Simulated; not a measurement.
LiO:

```xyz
2
Lattice="2.6716 0.0000 0.0000 0.0000 2.6716 0.0000 0.0000 0.0000 2.1319" Properties=species:S:1:pos:R:3 pbc="T T T"
O     1.3358    1.3358    1.0659
Li    0.0000    0.0000    0.0000
```

The cell comes from a database or a generator and needn't be the stable form of this composition.

* Program: an electronic-structure code
* Task: relaxation of cell and atoms
* Functional: PBEsol0
* Potentials or basis: built-in PAW
* Cutoff: 420 eV (not typed: the program's choice for these potentials)
* k mesh: 5 × 5 × 6
* Occupations: fermi-dirac, width 0.05 eV
* Spin: no spin polarisation

At the start: volume 7.61 Å³/atom.

Where does the relaxation end?

It ends after 9 steps and the volume is 6.83 Å³/atom (-10.3 %); space group P4/mmm (No. 123, to 0.05 Å).

The path:
```
step  energy change (eV)  largest force (eV/Å)  volume (Å³)
   1              0.0000                0.0000        15.22
   2             -0.1365                0.0000        14.87
   3             -0.1965                0.0000        14.08
   4             -0.2035                0.0000        13.70
   5             -0.2037                0.0000        13.69
   6             -0.2037                0.0000        13.68
   7             -0.2018                0.0000        13.68
   8             -0.2020                0.0000        13.65
   9             -0.2017                0.0000        13.65
```

Final structure:
```yaml
crystal:
  lattice:
    - [2.67158, 0.00000, 0.00000]
    - [0.00000, 2.67158, 0.00000]
    - [0.00000, 0.00000, 1.91258]
  atoms:
    - { symbol: O, position: [0.50000, 0.50000, 0.50000] }
    - { symbol: Li, position: [0.00000, 0.00000, 0.00000] }
```

Caveat: the k mesh is coarse (spacing up to 0.49 Å⁻¹), so the values aren't converged, least of all with exact exchange; the plane-wave basis is chosen anew once the cell has moved, so the energies of steps on either side of that aren't comparable; the pressure holds a Pulay correction of +0.7 GPa for the finite cutoff; the PAW data sets come from PBE, with cores solved anew for the run's functional, which leaves a small shift of forces and pressure.

Cost: the PBEsol0 cell relaxation behind this (2 atoms in its input) needed 46 s of wall time on one NVIDIA H100 GPU, with 2 threads of AMD EPYC 7R13 (Zen 3). The host was shared, and the program was a development build.
